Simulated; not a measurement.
Computed with an electronic-structure code, DFT PBE, scalar-relativistic, plane waves, PAW, and for the lanthanide a 4f-in-core norm-conserving potential. Settings: cutoff 690 eV, Γ-centred meshes spaced at most about 0.3 Å⁻¹, and about 0.25 Å⁻¹ or finer for metals (2π included), Gaussian smearing. No spin polarisation.

Temperature and zero-point effects are left out.

**Question.** Which of these relaxed structures of HoPt₂ is the lowest in energy?
A.

Space group P6/mmm (No. 191). a = 4.434 Å, b = 4.434 Å, c = 3.639 Å, α = 90.00°, β = 90.00°, γ = 120.00°
```csv
atom,site,symmetry,x,y,z
Ho,1b,6/mmm,0.0000,0.0000,0.5000
Pt,2c,-6m2,0.3333,0.6667,0.0000
```

B.

Space group Fd-3m:1 (No. 227). a = 7.665 Å, b = 7.665 Å, c = 7.665 Å, α = 90.00°, β = 90.00°, γ = 90.00°
| atom | site | symmetry | x | y | z |
| --- | --- | --- | --- | --- | --- |
| Ho | 8b | -43m | 0.0000 | 0.0000 | 0.5000 |
| Pt | 16c | .-3m | 0.1250 | 0.1250 | 0.1250 |

C.

Space group Immm (No. 71). a = 3.141 Å, b = 3.946 Å, c = 9.110 Å, α = 90.00°, β = 90.00°, γ = 90.00°
```tsv
atom	site	symmetry	x	y	z
Ho	2a	mmm	0.0000	0.0000	0.0000
Pt	4i	mm2	0.0000	0.0000	0.6679
```

**Answer.** B. The next of these, A, lies 150 meV/atom higher. Forms: B cubic Laves (C15) type, Fd-3m; A P6/mmm; C Immm. Counting all near atoms (those within 1.25 times the shortest distance at each site; a plus sign parts nearer from farther groups): B has Ho 16, Pt 6+6; A has Ho 12+2, Pt 3+6; C has Ho 12, Pt 12. Origin: A and C, invented; B, reached from a cell as deposited in COD, among other starts.

These runs have no spin–orbit coupling, which can matter for Pt. Cells relaxed within their symmetry can be saddle points. Some structure types and database cells were kept out of the candidates from the start, so a known form may be missing.

The lanthanide is trivalent by construction, without f bands, f moments or other valences.
